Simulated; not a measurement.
# Bands of YbGe2Pd2

```yaml
crystal:
  lattice:
    - [-2.14205, 2.14205, 5.00050]
    - [2.14205, -2.14205, 5.00050]
    - [2.14205, 2.14205, -5.00050]
  atoms:
    - { symbol: Yb, position: [0.00000, 0.00000, 0.00000] }
    - { symbol: Ge, position: [0.37500, 0.37500, 0.00000] }
    - { symbol: Ge, position: [0.62500, 0.62500, 0.00000] }
    - { symbol: Pd, position: [0.75000, 0.25000, 0.50000] }
    - { symbol: Pd, position: [0.25000, 0.75000, 0.50000] }
```

Atoms are numbered in the order listed.

Conventional cell: a = 4.284 Å, b = 4.284 Å, c = 10.001 Å, α = 90.00°, β = 90.00°, γ = 90.00°. Around Yb (atom 1) lie 10 Ge at 3.28 to 3.75 Å and 8 Pd at 3.29 Å. Around Ge (atom 2) lie 4 Pd at 2.48 Å and 1 Ge at 2.50 Å. Pd (atom 4) is surrounded by 4 Ge at 2.48 Å.

The cell is COD entry 1540945, as deposited and not checked against the literature; nothing was relaxed. Its inner coordinates are ideal values, not refined ones.

Spin polarisation is left out, and whether a magnetic state lies lower isn't shown here. Semilocal functionals without U also describe localised f shells poorly.

No spin–orbit coupling, which matters for the heavy atoms here.

Theory: DFT, PBE, all-electron LAPW, scalar-relativistic.

Numerical set-up: a Γ-centred 7×7×9 k mesh, Fermi–Dirac smearing of 0.03 eV, basis error target 1 meV/atom, no spin polarisation; this mesh doesn't keep the crystal's whole symmetry, which leaves small spurious terms.

Points in fractions of the reciprocal vectors of this cell: Γ (0, 0, 0), X (0, 0, 0.5), P (0.25, 0.25, 0.25), N (0, 0.5, 0), M (0.5, 0.5, -0.5), S (0.296, 0.704, -0.296), S0 (-0.296, 0.296, 0.296). The path joins them by straight lines in the order Γ–X–P–N–Γ–M–S–S0–Γ; legs that retrace an earlier one aren't tabulated. Energies are in eV from the Fermi level.

**Question.** Metal or insulator at this level of theory?

**Answer.** No gap opens: metallic or semimetallic.

**Question.** Tabulate bands 65 to 72, counted from the lowest band of the run, along the path.

**Answer.** 
```json
{"k (1/Å)": "0.00", "point": "Γ", "band 65": "-0.36", "band 66": "-0.31", "band 67": "-0.28", "band 68": "-0.26", "band 69": "-0.25", "band 70": "-0.25", "band 71": "0.67", "band 72": "1.94"}
{"k (1/Å)": "0.26", "point": "", "band 65": "-0.33", "band 66": "-0.29", "band 67": "-0.26", "band 68": "-0.26", "band 69": "-0.26", "band 70": "-0.25", "band 71": "0.10", "band 72": "0.90"}
{"k (1/Å)": "0.52", "point": "", "band 65": "-0.29", "band 66": "-0.28", "band 67": "-0.28", "band 68": "-0.26", "band 69": "-0.25", "band 70": "-0.25", "band 71": "-0.24", "band 72": "0.20"}
{"k (1/Å)": "0.78", "point": "", "band 65": "-0.41", "band 66": "-0.29", "band 67": "-0.29", "band 68": "-0.28", "band 69": "-0.28", "band 70": "-0.27", "band 71": "-0.26", "band 72": "-0.26"}
{"k (1/Å)": "1.04", "point": "X", "band 65": "-0.61", "band 66": "-0.30", "band 67": "-0.30", "band 68": "-0.29", "band 69": "-0.28", "band 70": "-0.27", "band 71": "-0.27", "band 72": "-0.26"}
{"k (1/Å)": "1.12", "point": "", "band 65": "-0.61", "band 66": "-0.30", "band 67": "-0.30", "band 68": "-0.29", "band 69": "-0.28", "band 70": "-0.27", "band 71": "-0.27", "band 72": "-0.26"}
{"k (1/Å)": "1.19", "point": "", "band 65": "-0.61", "band 66": "-0.30", "band 67": "-0.30", "band 68": "-0.29", "band 69": "-0.28", "band 70": "-0.27", "band 71": "-0.27", "band 72": "-0.26"}
{"k (1/Å)": "1.27", "point": "", "band 65": "-0.61", "band 66": "-0.30", "band 67": "-0.30", "band 68": "-0.30", "band 69": "-0.28", "band 70": "-0.28", "band 71": "-0.27", "band 72": "-0.26"}
{"k (1/Å)": "1.35", "point": "P", "band 65": "-0.62", "band 66": "-0.30", "band 67": "-0.30", "band 68": "-0.29", "band 69": "-0.28", "band 70": "-0.28", "band 71": "-0.27", "band 72": "-0.26"}
{"k (1/Å)": "1.53", "point": "", "band 65": "-0.40", "band 66": "-0.29", "band 67": "-0.29", "band 68": "-0.28", "band 69": "-0.27", "band 70": "-0.27", "band 71": "-0.26", "band 72": "-0.18"}
{"k (1/Å)": "1.72", "point": "", "band 65": "-0.32", "band 66": "-0.28", "band 67": "-0.28", "band 68": "-0.27", "band 69": "-0.27", "band 70": "-0.25", "band 71": "0.31", "band 72": "0.51"}
{"k (1/Å)": "1.90", "point": "", "band 65": "-0.29", "band 66": "-0.28", "band 67": "-0.27", "band 68": "-0.26", "band 69": "-0.25", "band 70": "-0.09", "band 71": "1.40", "band 72": "1.51"}
{"k (1/Å)": "2.08", "point": "N", "band 65": "-0.29", "band 66": "-0.27", "band 67": "-0.27", "band 68": "-0.26", "band 69": "-0.24", "band 70": "0.14", "band 71": "1.89", "band 72": "2.30"}
{"k (1/Å)": "2.28", "point": "", "band 65": "-0.30", "band 66": "-0.29", "band 67": "-0.27", "band 68": "-0.26", "band 69": "-0.24", "band 70": "0.23", "band 71": "0.83", "band 72": "2.11"}
{"k (1/Å)": "2.48", "point": "", "band 65": "-0.32", "band 66": "-0.28", "band 67": "-0.27", "band 68": "-0.26", "band 69": "-0.24", "band 70": "0.16", "band 71": "0.22", "band 72": "1.50"}
{"k (1/Å)": "2.68", "point": "", "band 65": "-0.34", "band 66": "-0.28", "band 67": "-0.28", "band 68": "-0.26", "band 69": "-0.26", "band 70": "-0.22", "band 71": "0.34", "band 72": "1.68"}
{"k (1/Å)": "2.88", "point": "Γ", "band 65": "-0.36", "band 66": "-0.31", "band 67": "-0.28", "band 68": "-0.26", "band 69": "-0.25", "band 70": "-0.25", "band 71": "0.67", "band 72": "1.94"}
{"k (1/Å)": "3.04", "point": "", "band 65": "-0.34", "band 66": "-0.31", "band 67": "-0.29", "band 68": "-0.26", "band 69": "-0.23", "band 70": "-0.23", "band 71": "0.80", "band 72": "2.18"}
{"k (1/Å)": "3.20", "point": "", "band 65": "-0.31", "band 66": "-0.31", "band 67": "-0.30", "band 68": "-0.25", "band 69": "-0.19", "band 70": "-0.19", "band 71": "1.08", "band 72": "2.62"}
{"k (1/Å)": "3.35", "point": "", "band 65": "-0.30", "band 66": "-0.30", "band 67": "-0.29", "band 68": "-0.16", "band 69": "-0.16", "band 70": "0.21", "band 71": "1.31", "band 72": "2.64"}
{"k (1/Å)": "3.51", "point": "M", "band 65": "-0.29", "band 66": "-0.29", "band 67": "-0.27", "band 68": "-0.15", "band 69": "-0.15", "band 70": "0.96", "band 71": "1.40", "band 72": "2.66"}
{"k (1/Å)": "3.66", "point": "", "band 65": "-0.30", "band 66": "-0.29", "band 67": "-0.27", "band 68": "-0.21", "band 69": "-0.13", "band 70": "1.11", "band 71": "1.69", "band 72": "2.76"}
{"k (1/Å)": "3.81", "point": "", "band 65": "-0.30", "band 66": "-0.28", "band 67": "-0.27", "band 68": "-0.26", "band 69": "-0.09", "band 70": "1.20", "band 71": "2.10", "band 72": "2.11"}
{"k (1/Å)": "3.96", "point": "", "band 65": "-0.30", "band 66": "-0.28", "band 67": "-0.28", "band 68": "-0.27", "band 69": "-0.01", "band 70": "0.92", "band 71": "1.27", "band 72": "2.42"}
{"k (1/Å)": "4.11", "point": "S", "band 65": "-0.30", "band 66": "-0.29", "band 67": "-0.27", "band 68": "-0.27", "band 69": "0.09", "band 70": "0.43", "band 71": "0.48", "band 72": "2.94"}
{"k (1/Å)": "4.28", "point": "", "band 65": "-0.29", "band 66": "-0.28", "band 67": "-0.27", "band 68": "-0.26", "band 69": "-0.18", "band 70": "0.13", "band 71": "1.21", "band 72": "2.81"}
{"k (1/Å)": "4.45", "point": "", "band 65": "-0.29", "band 66": "-0.27", "band 67": "-0.27", "band 68": "-0.26", "band 69": "-0.24", "band 70": "0.14", "band 71": "1.89", "band 72": "2.30"}
{"k (1/Å)": "4.62", "point": "", "band 65": "-0.29", "band 66": "-0.28", "band 67": "-0.27", "band 68": "-0.26", "band 69": "-0.18", "band 70": "0.13", "band 71": "1.21", "band 72": "2.81"}
{"k (1/Å)": "4.79", "point": "S0", "band 65": "-0.30", "band 66": "-0.29", "band 67": "-0.27", "band 68": "-0.27", "band 69": "0.09", "band 70": "0.43", "band 71": "0.48", "band 72": "2.94"}
{"k (1/Å)": "5.01", "point": "", "band 65": "-0.30", "band 66": "-0.29", "band 67": "-0.27", "band 68": "-0.25", "band 69": "-0.15", "band 70": "-0.06", "band 71": "0.38", "band 72": "1.88"}
{"k (1/Å)": "5.23", "point": "", "band 65": "-0.32", "band 66": "-0.28", "band 67": "-0.27", "band 68": "-0.25", "band 69": "-0.25", "band 70": "-0.23", "band 71": "0.79", "band 72": "0.86"}
{"k (1/Å)": "5.44", "point": "", "band 65": "-0.34", "band 66": "-0.27", "band 67": "-0.26", "band 68": "-0.25", "band 69": "-0.25", "band 70": "-0.17", "band 71": "0.14", "band 72": "1.51"}
{"k (1/Å)": "5.66", "point": "Γ", "band 65": "-0.36", "band 66": "-0.31", "band 67": "-0.28", "band 68": "-0.26", "band 69": "-0.25", "band 70": "-0.25", "band 71": "0.67", "band 72": "1.94"}
```

The run behind this (5 atoms in its input) took 4.5 min on 2 threads (processor not recorded). The program was a development build.
